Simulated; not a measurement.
**Two inputs for V₂O₅**

Cell: a computed structure from the Materials Project (it need not be an observed phase).

```
V O
1.0
     3.55175    0.00000    0.00000
     0.00000   11.60442    0.00000
     0.00000    0.00000    4.26336
V O
4 10
Direct
  0.00000 0.14830 0.88859
  0.50000 0.35170 0.11141
  0.50000 0.64830 0.11141
  0.00000 0.85170 0.88859
  0.00000 0.00000 0.99364
  0.00000 0.14668 0.51400
  0.50000 0.18190 0.99416
  0.00000 0.31810 0.00584
  0.50000 0.35332 0.48600
  0.50000 0.50000 0.00636
  0.50000 0.64668 0.48600
  0.00000 0.68190 0.00584
  0.50000 0.81810 0.99416
  0.00000 0.85332 0.51400
```

Sites (sets of like atoms) are named by element and the number of their first atom in this list.

Reference run. Level of theory: DFT, PBE, plane waves and PAW (field gradients read without the response of the frozen cores, which leaves them typically 4 to 6 % off), scalar-relativistic, 420 eV cutoff, Γ-centred 6×2×5 k-points, Fermi–Dirac smearing 0.02 eV.

Q: The input is changed as follows: `kpoints.mp_grid.grid`: [6, 2, 5] → [4, 1, 3]; `scf.mixing.preconditioner`: not typed → ldos. What happens to V_zz (10²¹ V/m²) and η?

A: 

| site | atom | V_zz reference | η reference | V_zz changed | η changed |
| --- | --- | --- | --- | --- | --- |
| V | 1 | 0.76 | 0.63 | 0.74 | 0.60 |
| O5 | 5 | -6.24 | 0.03 | -6.30 | 0.05 |
| O6 | 6 | -0.95 | 0.74 | -1.06 | 0.56 |
| O7 | 7 | -5.35 | 0.72 | -5.27 | 0.75 |

The largest change of V_zz is on O6, from -0.95 to -1.06. In per cent, |V_zz| changes by -3 on V, -2 to +11 on O (all sites that start above 0.5). Where |V_zz| stays above 0.1, η moves most on O6, from 0.74 to 0.56. SCF iterations: 10 and 9. In the changed run the k-mesh is coarser than the standard one, so its values aren't converged ones.

On the reference run: The largest force is 0.5 eV/Å, so the atoms aren't at the calculated equilibrium and relaxing them would move these values.

Time and hardware: of two timed runs behind this (inputs of 14 atoms), the shorter took 3.2 s of wall time and the longer 11 s, on one thread of Intel Xeon 6975P-C (Granite Rapids). Launch command: `dft run input.yaml --threads 1 --pin off --max-ram 3072MiB --backend cpu --events-out ev --progress --plain --runs-dir out`. The hosts were shared with other jobs. The program was a development build.
